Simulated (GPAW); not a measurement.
# CdO (Monteponite) (Fm-3m) in GPAW: further runs

The runs below take CdO (Monteponite) through relaxation of cell and atoms, with RPBE+D4, revPBE.

Program: GPAW 26.7.0. These are calculated values, not measurements. Logs are shortened: lines on timing, memory, paths and dates and some standing lists are left out, and cuts for length are marked. The log counts tension as positive stress, the text compression.

**1. The crystal as given**

Symmetry: Fm-3m, No. 225, cubic system. The conventional cell has a = 4.699 Å, b = 4.699 Å, c = 4.699 Å, α = 90.00°, β = 90.00°, γ = 90.00°. Cd (site symmetry m-3m) has 6 O at 2.35 Å as nearest neighbours. O (site symmetry m-3m) has 6 Cd at 2.35 Å as nearest neighbours.

**2. Relaxation of cell and atoms, RPBE+D4**

run.py reads:

```python
from ase.calculators.mixing import SumCalculator
from ase.filters import FrechetCellFilter
from ase.io import read, write
from ase.optimize import FIRE
from dftd4.ase import DFTD4
from gpaw import GPAW, PW

atoms = read('POSCAR')

calc = GPAW(mode=PW(800),
            xc='RPBE',
            kpts={'size': (10, 10, 10), 'gamma': True},
            occupations={'name': 'fermi-dirac', 'width': 0.05},
            nbands=18,
            convergence={'density': 1e-05, 'forces': 0.0001},
            maxiter=150,
            txt='gpaw.txt')
atoms.calc = SumCalculator([calc, DFTD4(method='rpbe')])
opt = FIRE(FrechetCellFilter(atoms), trajectory='relax.traj', logfile='-')
done = opt.run(fmax=0.01, steps=60)
calc.write('gs.gpw')
write('result.traj', atoms)
print('Converged:', done)
print('Cell:', atoms.cell.cellpar().round(4))
print('Volume:', round(atoms.get_volume(), 4))
print(atoms.get_scaled_positions().round(5))
```

POSCAR reads:

```
CdO
1.0
    0.0000000000      2.3495000000      2.3495000000
    2.3495000000      0.0000000000      2.3495000000
    2.3495000000      2.3495000000      0.0000000000
Cd O
1 1
Direct
    0.0000000000      0.0000000000      0.0000000000
    0.5000000000      0.5000000000      0.5000000000
```

Potentials or basis: the program's PAW data sets (release 1.2.1) made for this functional, pw.

Launch:

```console
$ OMP_NUM_THREADS=1 python run.py
```

gpaw.txt:

```text
__  _  _
 | _ |_)|_||  |
 |__||  | ||/\| - 26.7.0

Input parameters:
  mode=PW(ecut=800.0),
  convergence={'density': 1e-05, 'forces': 0.0001},
  kpts=MonkhorstPack(size=(10, 10, 10), gamma=True),
  maxiter=150,
  nbands=18,
  occupations=Occupations(name='fermi-dirac', width=0.05),
  xc=XC(name='RPBE')

Diagonalizing LCAO Hamiltonian
Converting LCAO to pw mode

               O

       Cd

Atoms  # Å, Bohr magnetons
|   | symbol |        x |        y |        z |    initial magnetic moments |
|---|--------|----------|----------|----------|-----------------------------|
| 0 |     Cd | 0.000000 | 0.000000 | 0.000000 | ( 0.0000,  0.0000,  0.0000) |
| 1 |      O | 2.349500 | 2.349500 | 2.349500 | ( 0.0000,  0.0000,  0.0000) |

Unit cell  # Å
| periodic |        x |        y |        z |  lengths |    angles |
|----------|----------|----------|----------|----------|-----------|
|      yes | 0.000000 | 2.349500 | 2.349500 | 3.322695 | 60.000000 |
|      yes | 2.349500 | 0.000000 | 2.349500 | 3.322695 | 60.000000 |
|      yes | 2.349500 | 2.349500 | 0.000000 | 3.322695 | 60.000000 |

Number of symmetries: 48
Symmetry operations  # r_c * U_cc + t_c -> r_c
|    | kind |            matrix            |
|----|------|------------------------------|
|  0 |  σ   |  1, 0, 0,  1, 0,-1,  1,-1, 0 |
|  1 |  C2  |  1, 0, 0,  1,-1, 0,  1, 0,-1 |
|  2 |  E   |  1, 0, 0,  0, 1, 0,  0, 0, 1 |
|  3 |  σ   |  1, 0, 0,  0, 0, 1,  0, 1, 0 |
|  4 |  C4  |  1, 0,-1,  1, 0, 0,  1,-1, 0 |
|  5 |  S6  |  1, 0,-1,  1,-1, 0,  1, 0, 0 |
|  6 |  σ   |  1, 0,-1,  0, 1,-1,  0, 0,-1 |
|  7 |  C3  |  1, 0,-1,  0, 0,-1,  0, 1,-1 |
|  8 |  S6  |  1,-1, 0,  1, 0, 0,  1, 0,-1 |
|  9 |  C4  |  1,-1, 0,  1, 0,-1,  1, 0, 0 |
| 10 |  C3  |  1,-1, 0,  0,-1, 1,  0,-1, 0 |
| 11 |  σ   |  1,-1, 0,  0,-1, 0,  0,-1, 1 |
| 12 |  σ   |  0, 1, 0,  1, 0, 0,  0, 0, 1 |
| 13 |  C4  |  0, 1, 0,  0, 1,-1, -1, 1, 0 |
| 14 |  C3  |  0, 1, 0,  0, 0, 1,  1, 0, 0 |
| 15 |  S6  |  0, 1, 0, -1, 1, 0,  0, 1,-1 |
| 16 |  C2  |  0, 1,-1,  1, 0,-1,  0, 0,-1 |
| 17 |  σ   |  0, 1,-1,  0, 1, 0, -1, 1, 0 |
| 18 |  S4  |  0, 1,-1,  0, 0,-1,  1, 0,-1 |
| 19 |  C4  |  0, 1,-1, -1, 1, 0,  0, 1, 0 |
| 20 |  C3  |  0, 0, 1,  1, 0, 0,  0, 1, 0 |
| 21 |  σ   |  0, 0, 1,  0, 1, 0,  1, 0, 0 |
| 22 |  S6  |  0, 0, 1,  0,-1, 1, -1, 0, 1 |
| 23 |  C4  |  0, 0, 1, -1, 0, 1,  0,-1, 1 |
| 24 |  S4  |  0, 0,-1,  1, 0,-1,  0, 1,-1 |
| 25 |  C3  |  0, 0,-1,  0, 1,-1,  1, 0,-1 |
| 26 |  C2  |  0, 0,-1,  0,-1, 0, -1, 0, 0 |
| 27 |  S6  |  0, 0,-1, -1, 0, 0,  0,-1, 0 |
| 28 |  S4  |  0,-1, 1,  1,-1, 0,  0,-1, 0 |
| 29 |  C4  |  0,-1, 1,  0, 0, 1, -1, 0, 1 |
| 30 |  C2  |  0,-1, 1,  0,-1, 0,  1,-1, 0 |
| 31 |  σ   |  0,-1, 1, -1, 0, 1,  0, 0, 1 |
| 32 |  C3  |  0,-1, 0,  1,-1, 0,  0,-1, 1 |
| 33 |  S6  |  0,-1, 0,  0, 0,-1, -1, 0, 0 |
| 34 |  S4  |  0,-1, 0,  0,-1, 1,  1,-1, 0 |
| 35 |  C2  |  0,-1, 0, -1, 0, 0,  0, 0,-1 |
| 36 |  C2  | -1, 1, 0,  0, 1, 0,  0, 1,-1 |
| 37 |  S6  | -1, 1, 0,  0, 1,-1,  0, 1, 0 |
| 38 |  S4  | -1, 1, 0, -1, 0, 1, -1, 0, 0 |
| 39 |  C3  | -1, 1, 0, -1, 0, 0, -1, 0, 1 |
| 40 |  S6  | -1, 0, 1,  0, 0, 1,  0,-1, 1 |
| 41 |  C2  | -1, 0, 1,  0,-1, 1,  0, 0, 1 |
| 42 |  C3  | -1, 0, 1, -1, 1, 0, -1, 0, 0 |
| 43 |  S4  | -1, 0, 1, -1, 0, 0, -1, 1, 0 |
| 44 |  C2  | -1, 0, 0,  0, 0,-1,  0,-1, 0 |
| 45 |  i   | -1, 0, 0,  0,-1, 0,  0, 0,-1 |
| 46 |  σ   | -1, 0, 0, -1, 1, 0, -1, 0, 1 |
| 47 |  C2  | -1, 0, 0, -1, 0, 1, -1, 1, 0 |
[... 134 lines left out ...]
SCF iterations
|iter     | |      energy | eigst |  dens |force |
|---------|-|-------------|-------|-------|------|
|iter:   1| |   -9.135811 | -0.47 |       |      |
|iter:   2| |   -8.582663 | -2.18 | -0.94 |      |
|iter:   3| |   -7.337284 | -1.09 | -1.00 |      |
|iter:   4| |   -7.327350 | -3.32 | -1.50 |      |
|iter:   5| |   -7.325009 | -3.39 | -1.74 |      |
|iter:   6| |   -7.325120c| -5.35 | -2.91 |      |
|iter:   7| |   -7.325148c| -6.11 | -3.30 |      |
|iter:   8| |   -7.325148c| -8.02c| -4.26 |      |
|iter:   9| |   -7.325148c| -8.63c| -4.78 |      |
|iter:  10| |   -7.325148c| -9.54c| -5.96c|      |
|iter:  11| |   -7.325148c|-10.12c| -6.45c|-24.17c|

Converged in 11 steps
Energy contributions relative to reference atoms: (reference = -154224.725917)

Energy contributions:
  Kinetic:          32.031539
  Coulomb:         -28.363736
  Zero:              0.217849
  External:          0.000000
  Xc:              -11.210533
  Entropy:          -0.000533
  Spinorbit:         0.000000
  ----------------------------
  Free energy:      -7.325415
  Extrapolated:     -7.325148
[... 36 lines left out ...]
Forces  # eV/Ang
|        x |       y |        z |
|----------|---------|----------|
|  0.00000 | 0.00000 |  0.00000 |  # Cd   0
| -0.00000 | 0.00000 | -0.00000 |  # O    1

Diagonalizing LCAO Hamiltonian
Converting LCAO to pw mode

               O

       Cd

Atoms  # Å, Bohr magnetons
|   | symbol |        x |        y |         z |    initial magnetic moments |
|---|--------|----------|----------|-----------|-----------------------------|
| 0 |     Cd | 0.000000 | 0.000000 | -0.000000 | ( 0.0000,  0.0000,  0.0000) |
| 1 |      O | 2.352166 | 2.352166 |  2.352166 | ( 0.0000,  0.0000,  0.0000) |

Unit cell  # Å
| periodic |        x |        y |        z |  lengths |    angles |
|----------|----------|----------|----------|----------|-----------|
|      yes | 0.000000 | 2.352166 | 2.352166 | 3.326465 | 59.999998 |
|      yes | 2.352166 | 0.000000 | 2.352166 | 3.326465 | 59.999998 |
|      yes | 2.352166 | 2.352166 | 0.000000 | 3.326465 | 59.999998 |
[... 151 lines left out ...]
SCF iterations
|iter     | |      energy | eigst |  dens |force |
|---------|-|-------------|-------|-------|------|
|iter:   1| |   -9.142831 | -0.47 |       |      |
|iter:   2| |   -8.588385 | -2.18 | -0.94 |      |
|iter:   3| |   -7.342808 | -1.09 | -1.00 |      |
|iter:   4| |   -7.332807 | -3.32 | -1.50 |      |
|iter:   5| |   -7.330430 | -3.39 | -1.74 |      |
|iter:   6| |   -7.330539c| -5.35 | -2.91 |      |
|iter:   7| |   -7.330567c| -6.11 | -3.30 |      |
|iter:   8| |   -7.330568c| -8.02c| -4.26 |      |
|iter:   9| |   -7.330568c| -8.66c| -4.78 |      |
|iter:  10| |   -7.330568c| -9.55c| -5.96c|      |
|iter:  11| |   -7.330568c|-10.12c| -6.45c|-23.44c|

Converged in 11 steps
Energy contributions relative to reference atoms: (reference = -154224.725917)

Energy contributions:
  Kinetic:          31.714640
  Coulomb:         -28.109216
  Zero:              0.218445
  External:          0.000000
  Xc:              -11.154169
  Entropy:          -0.000534
  Spinorbit:         0.000000
  ----------------------------
  Free energy:      -7.330835
  Extrapolated:     -7.330568
[... 29 lines left out ...]
Stress tensor  # eV/Ang^3
|         x |         y |         z |
|-----------|-----------|-----------|
| -0.059270 |  0.000000 |  0.000000 |
|  0.000000 | -0.059270 |  0.000000 |
|  0.000000 |  0.000000 | -0.059270 |

Forces  # eV/Ang
|        x |        y |       z |
|----------|----------|---------|
| -0.00000 |  0.00000 | 0.00000 |  # Cd   0
|  0.00000 | -0.00000 | 0.00000 |  # O    1

Interpolating wave functions to new cell

               O

       Cd

Atoms  # Å, Bohr magnetons
|   | symbol |        x |        y |         z |    initial magnetic moments |
|---|--------|----------|----------|-----------|-----------------------------|
| 0 |     Cd | 0.000000 | 0.000000 | -0.000000 | ( 0.0000,  0.0000,  0.0000) |
| 1 |      O | 2.357049 | 2.357049 |  2.357049 | ( 0.0000,  0.0000,  0.0000) |

Unit cell  # Å
| periodic |        x |        y |        z |  lengths |    angles |
|----------|----------|----------|----------|----------|-----------|
|      yes | 0.000000 | 2.357048 | 2.357048 | 3.333370 | 59.999997 |
|      yes | 2.357048 | 0.000000 | 2.357048 | 3.333370 | 59.999997 |
|      yes | 2.357048 | 2.357048 | 0.000000 | 3.333370 | 59.999997 |
[... 206 lines left out ...]
Stress tensor  # eV/Ang^3
|         x |         y |         z |
|-----------|-----------|-----------|
| -0.053268 |  0.000000 |  0.000000 |
|  0.000000 | -0.053268 |  0.000000 |
|  0.000000 |  0.000000 | -0.053268 |

Forces  # eV/Ang
|       x |       y |        z |
|---------|---------|----------|
| 0.00000 | 0.00000 | -0.00000 |  # Cd   0
| 0.00000 | 0.00000 |  0.00000 |  # O    1

Interpolating wave functions to new cell

               O

       Cd

Atoms  # Å, Bohr magnetons
|   | symbol |        x |        y |        z |    initial magnetic moments |
|---|--------|----------|----------|----------|-----------------------------|
| 0 |     Cd | 0.000000 | 0.000000 | 0.000000 | ( 0.0000,  0.0000,  0.0000) |
| 1 |      O | 2.363333 | 2.363333 | 2.363333 | ( 0.0000,  0.0000,  0.0000) |

Unit cell  # Å
| periodic |        x |        y |        z |  lengths |    angles |
|----------|----------|----------|----------|----------|-----------|
|      yes | 0.000000 | 2.363333 | 2.363333 | 3.342257 | 59.999996 |
|      yes | 2.363333 | 0.000000 | 2.363333 | 3.342257 | 59.999996 |
|      yes | 2.363333 | 2.363333 | 0.000000 | 3.342257 | 59.999996 |
[... 207 lines left out ...]
Stress tensor  # eV/Ang^3
|         x |         y |         z |
|-----------|-----------|-----------|
| -0.045804 |  0.000000 |  0.000000 |
|  0.000000 | -0.045804 |  0.000000 |
|  0.000000 |  0.000000 | -0.045804 |

Forces  # eV/Ang
|        x |        y |        z |
|----------|----------|----------|
|  0.00000 |  0.00000 | -0.00000 |  # Cd   0
| -0.00000 | -0.00000 | -0.00000 |  # O    1

Interpolating wave functions to new cell

               O
[... 222 lines left out ...]
Stress tensor  # eV/Ang^3
|         x |         y |         z |
|-----------|-----------|-----------|
| -0.038228 |  0.000000 |  0.000000 |
|  0.000000 | -0.038228 |  0.000000 |
|  0.000000 |  0.000000 | -0.038228 |

Forces  # eV/Ang
|        x |        y |        z |
|----------|----------|----------|
|  0.00000 | -0.00000 | -0.00000 |  # Cd   0
| -0.00000 |  0.00000 | -0.00000 |  # O    1

Interpolating wave functions to new cell

               O
[... 166 lines left out ...]
SCF iterations
|iter     | |      energy | eigst |  dens |force |
|---------|-|-------------|-------|-------|------|
|iter:   1| |   -7.359612 | -5.45 |       |      |
|iter:   2| |   -7.359613 | -8.21c| -3.65 |      |
|iter:   3| |   -7.359625c| -7.02 | -3.70 |      |
|iter:   4| |   -7.359628c| -8.42c| -4.22 |      |
|iter:   5| |   -7.359629c| -7.64c| -4.54 |      |
|iter:   6| |   -7.359629c| -8.45c| -5.19c|      |
|iter:   7| |   -7.359629c| -9.25c| -6.35c|-23.60c|
[... 226 lines left out ...]
SCF iterations
|iter     | |      energy | eigst |  dens |force |
|---------|-|-------------|-------|-------|------|
|iter:   1| |   -7.359149 | -4.88 |       |      |
|iter:   2| |   -7.359148 | -7.63c| -3.41 |      |
|iter:   3| |   -7.359151c| -6.46 | -3.47 |      |
|iter:   4| |   -7.359155c| -7.89c| -4.11 |      |
|iter:   5| |   -7.359156c| -8.38c| -4.43 |      |
|iter:   6| |   -7.359156c| -8.24c| -4.88 |      |
|iter:   7| |   -7.359156c| -8.80c| -6.08c|      |
|iter:   8| |   -7.359156c| -9.74c| -6.51c|-23.77c|
[... 755 lines left out ...]
Stress tensor  # eV/Ang^3
|         x |         y |         z |
|-----------|-----------|-----------|
| -0.041037 |  0.000000 |  0.000000 |
|  0.000000 | -0.041037 |  0.000000 |
|  0.000000 |  0.000000 | -0.041037 |

Forces  # eV/Ang
|        x |        y |       z |
|----------|----------|---------|
| -0.00000 |  0.00000 | 0.00000 |  # Cd   0
|  0.00000 | -0.00000 | 0.00000 |  # O    1

Interpolating wave functions to new cell

               O
[... 458 lines left out ...]
Stress tensor  # eV/Ang^3
|         x |         y |         z |
|-----------|-----------|-----------|
| -0.043033 |  0.000000 |  0.000000 |
|  0.000000 | -0.043033 |  0.000000 |
|  0.000000 |  0.000000 | -0.043033 |

Forces  # eV/Ang
|        x |       y |       z |
|----------|---------|---------|
| -0.00000 | 0.00000 | 0.00000 |  # Cd   0
|  0.00000 | 0.00000 | 0.00000 |  # O    1

# Writing to gs.gpw (mode='')
```

Run time: 9.8 min. Hardware: 1 thread of Arm Neoverse V1, shared host; peak memory 0.42 GiB.

What came out:

| Quantity | Value |
| --- | --- |
| Free energy | -8.6761 eV |
| Relaxed volume | 13.24 Å³/atom |
| Relaxed cell | a = 3.346 Å, b = 3.346 Å, c = 3.346 Å, α = 60.00°, β = 60.00°, γ = 60.00° |
| Space group after relaxing (to 0.05 Å) | Fm-3m (No. 225) |
| Energy gained by relaxing | 2.4 meV/atom |
| Ionic steps | 12 |
| Pressure after relaxing | 0.0 GPa |
| Band gap on the k mesh | none (metal or under the smearing width) |
| Dispersion energy per atom | -0.661 eV |

The path:
```
step  energy change (eV)  largest force (eV/Å)  pressure (GPa)  volume (Å³)
   1              0.0000                0.0000            2.80        25.94
   2             -0.0014                0.0000            2.31        26.03
   3             -0.0034                0.0000            1.44        26.19
   4             -0.0047                0.0000            0.36        26.40
   5             -0.0046                0.0000           -0.74        26.62
   6             -0.0046                0.0000           -0.71        26.62
   7             -0.0047                0.0000           -0.66        26.61
   8             -0.0047                0.0000           -0.57        26.59
   9             -0.0048                0.0000           -0.46        26.57
  10             -0.0048                0.0000           -0.34        26.54
  11             -0.0049                0.0000           -0.19        26.51
  12             -0.0049                0.0000           -0.05        26.48
```

Final structure:
```
Cd O
1.0
     0.00000    2.36573    2.36573
     2.36573    0.00000    2.36573
     2.36573    2.36573    0.00000
Cd O
1 1
Direct
  0.00000 0.00000 0.00000
  0.50000 0.50000 0.50000
```

Caveat: the real-space grid changes only in steps as the cell moves; pairwise dispersion overbinds metals, which lowers pressure and volume; this crystal is a semiconductor, whose small gap the functional closes, so the metal is an error of the method.

**3. Relaxation of cell and atoms, revPBE**

run.py reads:

```python
from ase.filters import FrechetCellFilter
from ase.io import read, write
from ase.optimize import BFGS
from gpaw import GPAW, PW

atoms = read('POSCAR')

calc = GPAW(mode=PW(800),
            xc='revPBE',
            kpts={'size': (10, 10, 10), 'gamma': True},
            occupations={'name': 'fermi-dirac', 'width': 0.05},
            nbands=18,
            convergence={'density': 1e-05, 'forces': 0.0001},
            maxiter=150,
            txt='gpaw.txt')
atoms.calc = calc
opt = BFGS(FrechetCellFilter(atoms), trajectory='relax.traj', logfile='-')
done = opt.run(fmax=0.02, steps=40)
calc.write('gs.gpw')
write('result.traj', atoms)
print('Converged:', done)
print('Cell:', atoms.cell.cellpar().round(4))
print('Volume:', round(atoms.get_volume(), 4))
print(atoms.get_scaled_positions().round(5))
```

POSCAR is that of step 2.

Potentials or basis: the program's PAW data sets (release 1.2.1) made for this functional, pw.

Launch:

```console
$ OMP_NUM_THREADS=1 python run.py
```

It took 1.7 min on 1 thread of Arm Neoverse V1, shared host; peak memory 0.26 GiB.

It converged, with:

| Quantity | Value |
| --- | --- |
| Free energy | -7.4802 eV |
| Relaxed volume | 13.83 Å³/atom |
| Relaxed cell | a = 3.395 Å, b = 3.395 Å, c = 3.395 Å, α = 60.00°, β = 60.00°, γ = 60.00° |
| Space group after relaxing (to 0.05 Å) | Fm-3m (No. 225) |
| Energy gained by relaxing | 22.9 meV/atom |
| Ionic steps | 4 |
| Pressure after relaxing | 0.0 GPa |
| Band gap on the k mesh | none (metal or under the smearing width) |

The path:
| step | energy change (eV) | largest force (eV/Å) | pressure (GPa) | volume (Å³) |
| --- | --- | --- | --- | --- |
| 1 | 0.0000 | 0.0000 | 8.81 | 25.94 |
| 2 | -0.0193 | 0.0000 | 6.49 | 26.34 |
| 3 | -0.0456 | 0.0000 | 0.50 | 27.56 |
| 4 | -0.0458 | 0.0000 | 0.03 | 27.67 |

Final structure:
```
Cd O
1.0
     0.00000    2.40050    2.40050
     2.40050    0.00000    2.40050
     2.40050    2.40050    0.00000
Cd O
1 1
Cartesian
  0.0000 0.0000 0.0000
  2.4005 2.4005 2.4005
```

Levels at points of the mesh, in eV from the Fermi level:
| k point | band 6 | band 7 | band 8 | band 9 | band 10 | band 11 | band 12 | band 13 |
| --- | --- | --- | --- | --- | --- | --- | --- | --- |
| (0.00, 0.00, 0.00) | -6.49 | -1.32 | -1.32 | -1.32 | -0.66 | 14.44 | 16.45 | 16.45 |
| (0.50, 0.50, 0.00) | -5.93 | -4.05 | -2.21 | -2.21 | 3.52 | 8.12 | 10.89 | 12.65 |
| (0.50, 0.50, 0.50) | -6.27 | -3.80 | -0.17 | -0.17 | 4.26 | 6.75 | 11.43 | 11.43 |

Caveat: the real-space grid changes only in steps as the cell moves; this crystal is a semiconductor, whose small gap the functional closes, so the metal is an error of the method. revPBE gives volumes clearly too large for solids.
